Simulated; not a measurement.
# One structure, 3 elements: TiRu, ZrRu, HfRu

Plane-wave DFT with scalar-relativistic PAW potentials, cutoff 420 eV, Γ-centred meshes chosen by cell and gap, Gaussian smearing with energies taken to zero width. Every cell was relaxed (cell and atoms) in a run of its own, within the symmetry of its start. Functional: PBEsol.

All members share space group Pm-3m and the same sites; only the element on one set of sites changes (Ti, Zr, Hf). Members needn't be the stable form of their composition. Energies over the elements, where given, are against the elements' standard states in the same functional (H₂, N₂, O₂ and halogens uncorrected, Hg as a solid). The first member:

Space group Pm-3m (No. 221). a = 3.046 Å, b = 3.046 Å, c = 3.046 Å, α = 90.00°, β = 90.00°, γ = 90.00°
```csv
atom,site,symmetry,x,y,z
Ti,1b,m-3m,0.5000,0.5000,0.5000
Ru,1a,m-3m,0.0000,0.0000,0.0000
```

```csv
compound,V (Å³/atom),a (Å),energy over elements (eV/atom)
TiRu,14.13,3.046,-0.755
HfRu,16.52,3.209,-0.758
```

Task: Predict the member with Zr.

Result: V (Å³/atom) 16.88, a (Å) 3.232, energy over elements (eV/atom) -0.636. Interpolating linearly in period between Ti and Hf would give 15.32 Å³/atom (9.2 % too small), with -0.757 eV/atom over the elements. Over the whole series the volume has no steady trend down the group (least for Ti); all are metallic on the mesh; binding against the elements is strongest for Hf, level with Ti within the noise of separate runs. Hf is no larger than Zr here (16.52 against 16.88 Å³/atom), as one expects from the lanthanide contraction and relativistic shrinking of 6s.

Spin-orbit coupling is left out, which matters for the bands of heavy elements.

Run times: 7 timed runs behind this (inputs of 2 atoms) took 1.2 to 26 s of wall time each (median 5 s), on 1 to 4 threads of AMD EPYC 9R45 (Zen 5) or Intel Xeon Platinum 8488C (Sapphire Rapids), where recorded. Some hosts were shared, so the times are rough. The program was a development build.
